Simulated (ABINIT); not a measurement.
Runs of ABINIT 10.8.3 (patched build) on ScF3. Symmetry: Pm-3m, No. 221, cubic system. The conventional cell has a = 4.012 Å, b = 4.012 Å, c = 4.012 Å, α = 90.00°, β = 90.00°, γ = 90.00°. Sc (site symmetry m-3m) has 6 F at 2.01 Å as nearest neighbours. F (site symmetry 4/mmm) is surrounded by 2 Sc at 2.01 Å. 

| task | level | potentials or basis | cell | k mesh | cutoff (eV) | smearing | k points of the masses | bands of the masses | cell freedom (optcell) | optimiser (ionmov) | cutoff smearing ecutsm (Ha) | gap on the mesh (eV) | pressure (GPa) | relaxed volume (Å³/atom) |
| --- | --- | --- | --- | --- | --- | --- | --- | --- | --- | --- | --- | --- | --- | --- |
| single point | PBEsol | PseudoDojo NC SR PBEsol v0.4.1 standard | as given | 5 × 5 × 5 | 980 | fermi-dirac 0.05 eV | - | - | - | - | - | 6.37 | (a) | - |
| relaxation of cell and atoms | LDA | PseudoDojo NC SR LDA v0.4.1 standard | relaxed | 5 × 5 × 5 | 1143 | fermi-dirac 0.05 eV | - | - | 2 | 2 | 0.5 | 6.46 | 0.0 | 15.65 |
| positron lifetime | LDA | JTH PAW LDA v2.0 | as given | 5 × 5 × 5 | 490 | fermi-dirac 0.05 eV | - | - | - | - | - | 6.26 | - | - |
| single point | PBEsol | PseudoDojo NC SR PBEsol v0.4.1 standard | as given | 5 × 5 × 5 | 1143 | fermi-dirac 0.05 eV | - | - | - | - | - | 6.37 | 0.3 | - |
| one-shot levels of the hybrid B3LYP | PBEsol | PseudoDojo NC SR PBEsol v0.4.1 standard | as given | 4 × 4 × 4 | 980 | fixed | - | - | - | - | - | (b) | - | - |
| relaxation of cell and atoms | LDA | PseudoDojo NC SR LDA v0.4 stringent | relaxed | 5 × 5 × 5 | 980 | fermi-dirac 0.05 eV | - | - | 2 | 2 | 0.5 | 6.46 | 0.0 | 15.64 |

Alike in all rows: no spin polarisation.

Estimate the missing entries.

(a) -0.9; (b) 6.31.

Caveats: an odd mesh through Γ misses points on the zone boundary, where band edges often lie (some runs); the PAW basis is incomplete for the positron (some runs).

Not every run made on this cell is shown here.

Cost: 6 timed runs behind this (inputs of 4 atoms) took 14 s to 5.2 min of wall time each (median 44 s), on 1 to 4 threads or MPI ranks of various Arm Neoverse and Intel Xeon processors. Among them: PBEsol single point (2 runs), 14 to 30 s each; LDA cell relaxation (2 runs), 58 s to 5.2 min each. Launch command of the longest: `abinit run.abi > log 2>&1`. The times give a sense of scale, and aren't a controlled comparison. The hosts were shared, so the times are rough.
